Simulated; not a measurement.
ZrO2: strain energy, fitted

ZrO2, Fm-3m, a = 5.064 Å. This isn't the usual stable structure of the compound. The program: PBEsol, PAW, 420 eV, Γ-centred 6×6×6 mesh on 6 atoms, Gaussian smearing 0.02 eV; no spin polarisation. Series: shear of c along a, cell held, atoms relaxed; x is the strain in per cent (engineering shear). The axes a, b, c are those of the computed cell (3.581, 3.581, 5.064 Å), along [1 1 0], [-1 1 0], [0 0 1] of the cell named above. y is the free energy over the unstrained cell, V0 = 10.822 Å³/atom. Symmetry makes y even in x.

```tsv
x (%)	y (meV/atom)
0.0	0.00
1.5	0.46
3.0	1.99
4.5	4.57
6.0	8.12
9.0	?
```

**Question.** Fit y = c2 x² + c4 x⁴ to the other rows, turn c2 into a modulus, and predict the missing energy.

**Answer.** Least squares on the rows shown. y = 0.22268 x² + 8.5105×10⁻⁵ x⁴. In eV per unit strain² c2 is 2.227; this is the shear stiffness (E = ½ C V0 γ²): 2 × 2.227 × 160.2 / (10.822) = 66 GPa. With a term in x⁶ added, the coefficient of x² becomes 0.2115, 5 % less, which shows how far this figure hangs on the form. At x = 9.0 the fit asked for gives 18.60 meV/atom. The run gave 18.40 meV/atom, so the fit is 0.20 meV/atom too high, 1.1 % of the span of the series, against an rms of 0.03 meV/atom on the fitted rows. The row lies outside the fitted range. With a term in x⁶ added, a fit to the same known rows predicts 13.75 meV/atom, which misses by about as much or more on the other side: the known rows don't fix the higher terms.

Timing: 12 of the runs behind this (inputs of 6 atoms) needed 5.8 to 26 s of wall time each (median 22 s), on one thread of AMD EPYC (Zen 3) or Arm Neoverse V1. Among them: PBEsol single point, 5.8 s; PBEsol relaxation (5 runs), 22 to 26 s each. The times give a sense of scale, and aren't a controlled comparison. The hosts were shared, so the times are rough. The program was a development build.
